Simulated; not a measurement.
**Zone-centre phonons of ZrN at 8 GPa: input and output**

The calculation used DFT LDA, scalar-relativistic, plane waves, PAW.

Launched with:
```bash
dft run input.yaml --threads 1 --pin off --max-ram 3072MiB --backend cpu --events-out ev --progress --plain --runs-dir out
```

Input (bare energies are in eV):
```yaml
crystal:
  lattice:
    - [3.1127084785, 0.0, 0.0]
    - [-1.5563542393, 2.695684617, 0.0]
    - [0.0, 0.0, 5.3672701042]
  atoms:
    - { symbol: Zr, position: [0.3333333333, 0.6666666667, 0.25] }
    - { symbol: Zr, position: [0.6666666667, 0.3333333333, 0.75] }
    - { symbol: "N", position: [0.0, 0.0, 0.0] }
    - { symbol: "N", position: [0.0, 0.0, 0.5] }
basis:
  ecutwfc: 420
kpoints:
  mp_grid: { grid: [18, 18, 8] }
hamiltonian:
  xc: lda
scf:
  occupations: { method: fermi_dirac, width: 0.15 }
output:
  eigenvalues: true
phonons:
  method: dfpt
  eigenvectors: true
```

The end of the output:
```
--- Phonons (Γ-DFPT): 4 representative perturbations + reference, on 695 of 2592 k-points (Σ response iterations 12) ---
  k mesh reduced under 2 symmetry operations, with k and −k counted as one. Each operation leaves every solved perturbation unchanged. A smaller set is not used because it would not reduce the number of displacements ...
  ASR residual: 3.786e-4 → 0.000e0 eV/Å²; symmetrization residual: 5.020e-6 eV/Å²
  ASR residual per site (eV/Å²): 3.79e-4 3.79e-4 9.38e-5 9.38e-5
  Γ frequencies (cm⁻¹): 0.00 0.00 0.00 201.14 201.14 257.76 496.21 496.21 512.48 512.48 512.90 684.32
  non-analytic LO–TO correction: not included (Born effective charges unavailable; polar crystals: no LO–TO splitting at Γ)
```

Time: 5.9 min on 1 thread of Intel(R) Xeon(R) Platinum 8259CL CPU @ 2.50GHz (Skylake/Cascade Lake), with other jobs on the host, peak memory 2.4 GiB.

In a metal, frequencies and elastic constants depend on the k mesh and the smearing, soft modes and shear constants most. Other phases may be more stable at this pressure.

This form isn't the usual stable structure of the compound at low pressure.